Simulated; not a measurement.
**Strain response of InRh**

Method: DFT PBEsol, scalar-relativistic, plane waves, PAW. (420 eV cutoff, 16×16×16 k-mesh, Gaussian smearing of 0.10 eV, no spin polarisation)

Starting point, cell and atoms relaxed:

```xyz
2
Lattice="3.1892 0.0000 0.0000 0.0000 3.1892 0.0000 0.0000 0.0000 3.1892" Properties=species:S:1:pos:R:3 pbc="T T T"
In    1.5946    1.5946    1.5946
Rh    0.0000    0.0000    0.0000
```

Deformation: uniaxial strain along c, with the lengths of a and b and the atoms relaxed and the angles held, all within the symmetry that the strain leaves. Energies are extrapolated to zero smearing. Stress is positive in compression, on the Cartesian axes of the cell above. The reference was relaxed within its own symmetry and isn't a minimum along this strain.

```csv
strain (%),ΔE (meV/atom),a (Å),b (Å),c (Å),σxx (GPa),σyy (GPa),σzz (GPa)
-6.0,18.4,3.267,3.267,2.998,-0.01,-0.01,8.29
-4.0,5.4,3.243,3.243,3.062,-0.01,-0.01,4.23
-2.0,0.1,3.218,3.218,3.125,0.00,0.00,1.05
+0.0,0.0,3.189,3.189,3.189,-0.01,-0.01,-0.01
+2.0,-2.5,3.153,3.153,3.253,0.01,0.01,1.35
+4.0,-4.6,3.126,3.126,3.317,0.00,0.00,0.37
+6.0,-4.1,3.100,3.100,3.381,0.01,0.01,-1.07
```

Wall times with 2 atoms in the input, where recorded: PBEsol single point, 5.8 s; PBEsol cell relaxation (6 runs), 80 s to 1.9 min each. They ran on one thread of Arm Neoverse V1. This isn't a like-for-like benchmark. The hosts were shared with other jobs. The program was a development build.
